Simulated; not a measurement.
**AlCu (P-1): electronic heat capacity and spin susceptibility from the density of states**

All numbers below come from DFT PBE, scalar-relativistic, plane waves, PAW.

Plane waves to 420 eV, a k mesh through Γ of 10×6×6 on the computed 10-atom cell and Gaussian smearing (0.10 eV); no spin polarisation.

Relaxed cell: P-1, a = 4.104 Å, b = 6.382 Å, c = 6.399 Å, α = 102.04°, β = 108.62°, γ = 108.75°, 10 atoms in the primitive cell. Whether it is the stable form of this composition wasn't checked.

The density of states at the Fermi level is 2.130 states/eV in the cell of 10 atoms (5 formula units; both spins, tetrahedra on a 15×9×9 mesh).

**Question.** What Sommerfeld coefficient and Pauli susceptibility does this give?

**Answer.** Per formula unit N(E_F) = 0.426 states/eV. γ = (π²/3) k_B² N(E_F) N_A = 2.357 mJ/(mol K²) per state/eV, so γ = 1.0 mJ/(mol K²), a mole of formula units. χ_P = μ_B² N(E_F) N_A = 3.23×10⁻⁵ emu/mol per state/eV gives 1.4×10⁻⁵ emu/mol. This is the bare band result: a measured γ of the same phase is as a rule larger by a factor 1 + λ from phonons and spin fluctuations, the spin part of χ is larger by the Stoner factor, and a measured χ also holds orbital and core terms. N(E_F) at one energy is sensitive to the mesh where the density of states has sharp peaks.

Cost: 1 run of about 13 core-minutes, on Arm Neoverse V1 (shared hosts).